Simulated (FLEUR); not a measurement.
# TaF3: equation of state with PBE

Crystal: TaF3.

```xyz
4
Lattice="3.9012 0.0000 0.0000 0.0000 3.9012 0.0000 0.0000 0.0000 3.9012" Properties=species:S:1:pos:R:3 pbc="T T T"
Ta    0.0000    0.0000    0.0000
F     0.0000    0.0000    1.9506
F     0.0000    1.9506    0.0000
F     1.9506    0.0000    0.0000
```

* Program: FLEUR MaX-R8.1 (later development tree)
* Task: equation of state
* Functional: PBE
* Potentials or basis: all-electron
* Basis: FLAPW
* Kmax: 5.51 1/bohr
* k mesh: 7 × 7 × 7
* Occupations: fermi-dirac, width 0.05 eV
* Spin: no spin polarisation
* Gmax: 17.1 1/bohr
* Muffin-tin radii: Ta 2.04, F 1.27 bohr
* lmax: Ta 8, F 8
* Local orbitals a species: Ta 4, F 3

The equilibrium volume is 17.29 Å³/atom (rough: see the caveat). The bulk modulus is 134 GPa (rough).

Energy against volume, from the lowest point:
```
volume (Å³/atom)  energy (meV/atom)
          13.953             294.32
          14.250             224.48
          14.547             164.22
          14.843             112.08
          15.140              67.39
          15.437              30.42
          15.734               0.00
```

Caveat: the minimum lies near or beyond the end of the volumes run. Spin-orbit coupling is left out, which matters for the levels of Ta.
